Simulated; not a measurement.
Space group P-3m1 (No. 164). a = 3.786 Å, b = 3.786 Å, c = 6.107 Å, α = 90.00°, β = 90.00°, γ = 120.00°
```json
{"atom": "Li", "site": "2d", "symmetry": "3m.", "x": "0.3333", "y": "0.6667", "z": "0.3630"}
{"atom": "Fe", "site": "1a", "symmetry": "-3m.", "x": "0.0000", "y": "0.0000", "z": "0.0000"}
{"atom": "S", "site": "2d", "symmetry": "3m.", "x": "0.3333", "y": "0.6667", "z": "0.7746"}
```

Equation of state of this Li₂FeS₂ structure (not necessarily the ground state), with shape and atoms relaxed at each volume where symmetry leaves them free. It has no gap at any of these volumes. All numbers below come from DFT r2SCAN, scalar-relativistic, plane waves, PAW.

Cutoff 500 eV; k points 12×12×6 on the computed 5-atom cell (Γ-centred); Gaussian smearing, width 0.10 eV; collinear spin.

```csv
V (Å³/atom),E − E(largest V) (meV/atom),P (GPa)
13.341,28.27,10.54
13.796,3.23,7.24
14.251,-13.18,4.44
14.706,-22.22,2.04
15.160,-24.98,-0.01
15.615,-22.39,-1.74
16.070,-15.27,-3.21
16.676,0.00,-4.79
```

Problem. Fit a third-order Birch–Murnaghan equation to E(V).

Solution. V0 = 15.16 Å³/atom, B0 = 62 GPa, B0' = 4.4.

The state reached may not be the lowest one. The cell holds one magnetic atom, so it can only be ferromagnetic; an antiferromagnetic order may lie lower.

Cost: 8 runs of about 19 core-minutes in all, on Oxide Virtual Turin-like Processor (Zen 5) (shared hosts).